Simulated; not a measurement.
NbRh:

```
Rh Nb
1.0
     2.84200    0.00000    0.00000
     0.00000    2.84200    0.00000
     0.00000    0.00000    3.80900
Rh Nb
1 1
Direct
  0.50000 0.50000 0.50000
  0.00000 0.00000 0.00000
```

| Quantity | Value |
| --- | --- |
| Program | unnamed code |
| Task | single point |
| Functional | PBE |
| Potentials or basis | all-electron LAPW, scalar-relativistic |
| Cutoff | 247 eV (chosen from the basis error) |
| Basis error allowed | 0.001 eV/atom |
| k mesh | 9 × 9 × 7 |
| Occupations | fermi-dirac, width 0.05 eV |
| Spin | no spin polarisation |

On this cell: pressure 7.3 GPa; largest force under 0.003 eV/Å; band gap on the k mesh none (metal or under the smearing width).

The same run follows on a disturbed copy (atoms moved at random, drawn with an rms of 0.05 Å):

```
CELL_PARAMETERS angstrom
2.84200 0.00000 0.00000
0.00000 2.84200 0.00000
0.00000 0.00000 3.80900
ATOMIC_POSITIONS crystal
Rh 0.49796 0.49400 0.50008
Nb 0.99886 0.01433 0.98273
```

Problem. What changes?

Solution. The energy (extrapolated to zero smearing) moves by +13.3 meV/atom; pressure 7.9 GPa; largest force 0.645 eV/Å; band gap on the k mesh none (metal or under the smearing width).

Forces on the atoms (eV/Å):
```
Rh   0.012  0.270 -0.585
Nb  -0.012 -0.270  0.585
```

Stress tensor (GPa, compression positive):
```
 6.77  0.00 -0.02
 0.00  6.65 -0.56
-0.02 -0.56 10.25
```

Of two timed runs behind this (PBE single point; inputs of 2 atoms), the shorter took 38 s of wall time and the longer 2.5 min, on one thread of Arm Neoverse N1 or Arm Neoverse V2. Launch command: `dft run input.yaml --threads 1 --pin off --max-ram 3072MiB --backend cpu --events-out ev --progress --plain --runs-dir out`. The hosts were shared, so the times are rough. The program was a development build.
